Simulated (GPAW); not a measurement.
Wanted: an ASE script for a GPAW 26.7.0 run.

| Item | Value |
| --- | --- |
| Task | band structure |
| Functional | PBEsol |
| Potentials or basis | PAW data sets generated in the run's folder for this functional |
| Cutoff | 800 eV |
| Basis | pw |
| k mesh | 7 × 7 × 4 |
| Occupations | fermi-dirac, width 0.05 eV |
| Spin | no spin polarisation |
| Maxiter | 150 |
| Band path | GMKGALHA,LM,KH |
| Band points | 60 |

The system is MgBr2.

```xyz
3
Lattice="3.8100 0.0000 0.0000 -1.9050 3.2996 0.0000 0.0000 0.0000 6.2600" Properties=species:S:1:pos:R:3 pbc="T T T"
Br    1.9050    1.0999    4.6950
Br    0.0000    2.1997    1.5650
Mg    0.0000    0.0000    0.0000
```

One way to write it, as run:

run.py

```python
from ase import Atoms
from ase.dft.bandgap import bandgap
from ase.io import write
from ase.units import GPa
from gpaw import GPAW, PW, setup_paths

setup_paths.insert(0, '.')

atoms = Atoms(['Br', 'Br', 'Mg'],
              cell=[[3.81, 0.0, 0.0],
                    [-1.905, 3.2995567884, 0.0],
                    [0.0, 0.0, 6.26]],
              scaled_positions=[[0.6666666667, 0.3333333333, 0.75],
                                [0.3333333333, 0.6666666667, 0.25],
                                [0.0, 0.0, 0.0]],
              pbc=True)

calc = GPAW(mode=PW(800),
            xc='PBEsol',
            kpts={'size': (7, 7, 4), 'gamma': True},
            occupations={'name': 'fermi-dirac', 'width': 0.05},
            nbands=22,
            convergence={'density': 1e-05, 'energy': 1e-05},
            maxiter=150,
            txt='gpaw.txt')
atoms.calc = calc
energy = atoms.get_potential_energy()
forces = atoms.get_forces()
stress = atoms.get_stress()
calc.write('gs.gpw')
write('result.traj', atoms)
print(f'Energy: {energy:.6f} eV')
print('Forces (eV/A):')
print(forces.round(4))
print('Stress (GPa):', (stress / GPa).round(3))
print('Fermi level:', round(calc.get_fermi_level(), 4), 'eV')
print(f'Gap: {bandgap(calc)[0]:.4f} eV, direct: {bandgap(calc, direct=True)[0]:.4f} eV')

path = atoms.cell.bandpath('GMKGALHA,LM,KH', npoints=60, eps=1e-4)
bs_calc = calc.fixed_density(kpts=path, symmetry='off', nbands=37,
                             convergence={'bands': 'CBM+6.0', 'eigenstates': 1e-6}, txt='bands.txt')
bs = bs_calc.band_structure()
bs.write('bs.json')
print(f'Gap on the path: {bandgap(bs_calc)[0]:.4f} eV')
```

Potentials or basis: PAW data sets generated in the run's folder for this functional, pw.

Command:

```sh
$ gpaw-setup -f PBEsol Br Mg
$ OMP_NUM_THREADS=1 python run.py
```

It gave:

| Property | Result |
| --- | --- |
| Pressure | -0.9 GPa |
| Largest force | 0.398 eV/Å |
| Band gap on the k mesh | 4.13 eV, direct |
| Band gap along the path | 4.13 eV, direct |

Caveat: the cell's inner coordinates are idealised or old, which leaves forces on the atoms; this functional lacks dispersion, which binds the layers, so the pressure and a relaxed spacing across them are unreliable.

Wall time 53 s on 1 thread of Intel(R) Xeon(R) 6975P-C (Granite Rapids) (shared host), peak memory 0.45 GiB.
